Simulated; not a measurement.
Crystal: Te2W.

```xyz
12
Lattice="3.4960 0.0000 0.0000 0.0000 6.2820 0.0000 0.0000 0.0000 14.0700" Properties=species:S:1:pos:R:3 pbc="T T T"
W     0.0000    5.6569    7.0350
W     1.7480    0.6251    0.0000
W     1.7480    3.4011    7.2446
W     0.0000    2.8809    0.2096
Te    1.7480    5.0269    5.0652
Te    0.0000    1.2551   12.1002
Te    0.0000    5.3504    1.5575
Te    1.7480    0.9316    8.5925
Te    1.7480    2.2358    2.1823
Te    0.0000    4.0462    9.2173
Te    0.0000    1.8475    5.6772
Te    1.7480    4.4345   12.7122
```

Base run:

| Property | Result |
| --- | --- |
| Program | unnamed code |
| Functional | PBE |
| Potentials or basis | built-in PAW |
| Cutoff | 420 eV (not typed: the program's choice for these potentials) |
| k mesh | 13 × 8 × 4 |
| Occupations | fermi-dirac, width 0.05 eV |
| Spin | no spin polarisation |

Its results: band gap on the k mesh none (metal or under the smearing width); pressure 2.5 GPa; largest force 0.222 eV/Å.

Problem. The run is repeated on the same cell with these changes: functional from PBE to BLYP; k mesh from 13 × 8 × 4 to 8 × 5 × 2. What comes out?

Solution. Band gap on the k mesh none (metal or under the smearing width); pressure 8.4 GPa; largest force 0.605 eV/Å.

Several settings changed at once, so the effect can't be laid on one alone.

Caveats: this functional lacks dispersion, which binds the layers, so the pressure and a relaxed spacing across them are unreliable; spin-orbit coupling is left out, which moves the levels of the heavy elements (some runs); the PAW data sets come from PBE, with cores solved anew for the run's functional, which leaves a small shift of forces and pressure (some runs).

Wall time of the runs with 12 atoms in the input: PBE single point, 3.4 min; BLYP band structure, 4.7 min. They ran on 2 threads of Arm Neoverse V1. Launch command: `dft run input.yaml --threads 2 --pin off --max-ram 5120MiB --backend cpu --events-out ev --progress --plain --runs-dir out`. This isn't a like-for-like benchmark. The hosts were shared, and the program was a development build.
